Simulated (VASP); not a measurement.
LaTe:

```xyz
2
Lattice="0.0000 3.2180 3.2180 3.2180 0.0000 3.2180 3.2180 3.2180 0.0000" Properties=species:S:1:pos:R:3 pbc="T T T"
La    0.0000    0.0000    0.0000
Te    3.2180    3.2180    3.2180
```

Base run:

| Property | Result |
| --- | --- |
| Program | VASP 6.6.1 |
| Functional | revPBE |
| Potentials or basis | VASP PAW PBE potentials, release 64 (La, Te) |
| Cutoff | 520 eV |
| k mesh | 7 × 7 × 7 |
| Occupations | fermi-dirac, width 0.05 eV |
| Spin | no spin polarisation |

Its results: pressure 2.4 GPa.

Question: The run is repeated on the same cell with these changes: functional from revPBE to PW91; further incar settings from ALGO = Fast; EDIFF = 1e-07; NBANDS = 16 to ALGO = Normal; EDIFF = 1e-06. What comes out?

Answer: Pressure 1.4 GPa.

Caveats: the PAW data sets were made with another functional, which shifts forces and pressure a little.

Wall times with 2 atoms in the input: PW91 band structure, 66 s; revPBE band structure, 3.7 min. They ran on one MPI rank of Intel Xeon Platinum 8488C (Sapphire Rapids). Each time covers all that its run computed. The hosts were shared, so the times are rough.
